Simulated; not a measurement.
The elements of this relaxed trial crystal are hidden behind letters.

```
lattice vectors (Å)
   4.3306    0.0000    0.0000
  -2.1653    3.7504    0.0000
   0.0000    0.0000    7.7169
fractional positions
X 0.0000 0.0000 0.0000
X 0.0000 0.0000 0.3308
X 0.0000 0.0000 0.6692
Z 0.3333 0.6667 0.5000
Z 0.6667 0.3333 0.5000
```

The calculation used DFT PBE, scalar-relativistic, plane waves, PAW. Settings of the last relaxation (5-atom cell): 420 eV, 12×12×6 k points, Gaussian smearing of 0.10 eV, no spin polarisation.

- Space group: P6/mmm (No. 191)
- Conventional cell: a = 4.331 Å, c = 7.717 Å
- Volume per atom: 25.07 Å³
- Density: 6.24 g/cm³
- Formation energy: +0.17 eV/atom
- Gap on the 12×12×6 mesh of the 5-atom cell: 0 eV (a metal)

Energies are uncorrected and count from the elements' standard states at the same level.

Question: X is a p-block element of period 3 and Z is a d-block element of period 6. Which elements are they?

Answer: X = Al, Z = Pt, so the formula is Al3Pt2. Density times volume gives a mean mass of 6.24 × 25.07/1.6605 = 94.2 u per atom, and this set has 94.2 u. Among the elements that the hints allow, noble gases aside, only these give it. Al on a site of symmetry 6/mmm is surrounded by 2 Al at 2.55 Å; Al on a site of symmetry 6mm has 2 Al at 2.55–2.61 Å and 6 Pt at 2.82 Å; Pt is surrounded by 3 Pt at 2.50 Å and 6 Al at 2.82 Å.

Spin–orbit coupling, which can matter for Pt, is left out. Symmetry constrained the relaxation, so the result can be a saddle point. Another cell of Al3Pt2 relaxed alike, in P-3m1 (a Materials Project cell), lies 1.15 eV/atom lower, so this cell isn't the stable form at this level.

Wall time of the runs with 5 atoms in the input, where recorded: PBE single point, 1.8 s; PBE cell relaxation (3 runs), 22 to 49 s each. They ran on one thread of Arm Neoverse V2. Launch command: `dft run input.yaml --threads 1 --pin off --max-ram 2560MiB --backend cpu --events-out ev --progress --plain --runs-dir out`. Each time covers all that its run computed. The hosts were shared with other jobs. The program was a development build.
